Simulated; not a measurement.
# LaAl2Ge2

Method: PBE, scalar-relativistic; no spin polarisation; PAW, 420 eV, Γ-centred 8×8×4 mesh, 0.05 eV Gaussian smearing. The datasets are the program's generated set soft_2.

```cif
data_structure
_symmetry_space_group_name_H-M 'P-3m1'
_symmetry_Int_Tables_number 164
_cell_length_a 4.3224
_cell_length_b 4.3224
_cell_length_c 7.0415
_cell_angle_alpha 90.000
_cell_angle_beta 90.000
_cell_angle_gamma 120.000
_cell_volume 113.93
loop_
_atom_site_label
_atom_site_type_symbol
_atom_site_symmetry_multiplicity
_atom_site_Wyckoff_symbol
_atom_site_fract_x
_atom_site_fract_y
_atom_site_fract_z
_atom_site_occupancy
La1 La 1 a 0.00000 0.00000 0.00000 1
Al1 Al 2 d 0.33333 0.66667 0.63820 1
Ge1 Ge 2 d 0.33333 0.66667 0.27007 1
```

The chain of runs began from a cell as deposited in COD, expanded in volume.

Q: Which orbitals carry the states at the Fermi level, and how many states are there?

A: Within 0.1 eV of it: La 5d 41 %, Ge 4p 17 %, Al 3p 16 % (shares among the projected shells). The density of states at the Fermi level is about 2.1 states/eV per cell, averaged over 0.3 eV.

Density of states (tetrahedra, averaged over 0.3 eV; states/eV per cell of 5 atoms; energy in eV from the Fermi level; projections on Löwdin-orthogonalised atomic orbitals, summed over sites):

```tsv
E	total	La 4f	Ge 4p	La 5d	Al 3p	Al 3s
-6.40	0.0	0.0	0.0	0.0	0.0	0.0
-6.10	0.7	0.0	0.3	0.1	0.1	0.2
-5.80	2.5	0.0	1.0	0.2	0.2	0.9
-5.50	2.1	0.0	0.9	0.2	0.1	0.7
-5.20	2.1	0.0	0.9	0.2	0.1	0.6
-4.90	1.9	0.0	0.8	0.2	0.2	0.4
-4.60	1.8	0.0	0.7	0.2	0.2	0.3
-4.30	1.4	0.0	0.6	0.1	0.3	0.2
-4.00	1.2	0.0	0.5	0.1	0.4	0.1
-3.70	1.2	0.0	0.5	0.1	0.5	0.1
-3.40	1.8	0.0	0.8	0.2	0.6	0.1
-3.10	2.9	0.0	1.3	0.3	1.0	0.1
-2.80	4.5	0.0	2.1	0.6	1.5	0.1
-2.50	2.8	0.0	1.4	0.4	0.8	0.0
-2.20	3.2	0.0	1.7	0.6	0.7	0.0
-1.90	3.7	0.1	1.9	0.8	0.7	0.0
-1.60	3.4	0.1	1.9	0.7	0.5	0.0
-1.30	2.0	0.1	1.2	0.4	0.3	0.0
-1.00	0.7	0.0	0.4	0.1	0.1	0.0
-0.70	0.8	0.0	0.3	0.2	0.1	0.1
-0.40	1.2	0.0	0.3	0.5	0.2	0.1
-0.10	1.8	0.1	0.3	0.7	0.3	0.2
0.20	2.2	0.2	0.3	0.9	0.4	0.3
0.50	2.5	0.5	0.3	0.8	0.4	0.3
0.80	3.6	1.0	0.3	1.1	0.6	0.3
1.10	5.4	2.4	0.4	1.1	0.7	0.4
1.40	9.4	6.7	0.2	1.1	0.7	0.2
1.70	22.5	20.9	0.1	0.6	0.5	0.1
2.00	12.5	8.4	0.4	1.7	0.6	0.6
2.30	6.3	2.2	0.4	1.7	0.7	0.5
2.60	5.3	1.3	0.5	1.4	0.9	0.4
2.90	4.9	0.8	0.6	1.4	0.9	0.4
3.20	4.5	0.4	0.6	1.6	0.9	0.3
3.50	4.1	0.3	0.6	1.6	0.8	0.2
3.80	4.8	0.2	0.7	1.9	1.0	0.3
4.10	4.2	0.1	0.7	1.3	1.0	0.3
```

The calculation's cell holds 45 valence electrons, an odd number. Without magnetic order each band takes two, so one stays part-filled and the crystal must be a metal. (Only strong correlation, outside this picture, could make a Mott insulator of it.)

Spin–orbit coupling, which matters for such heavy elements, is left out. Spin polarisation wasn't tried.

A run of the PBE single point behind this (5 atoms in its input) took 72 s (wall time) on 4 threads of Intel Xeon at 2.5 GHz (Skylake/Cascade Lake), with a peak memory of 0.68 GiB. Launch command: `dft run input.yaml --threads 4 --pin off --max-ram 8192MiB --backend cpu --events-out ev --progress --plain --runs-dir out`. The host was shared, so the time is rough. The program was a development build.
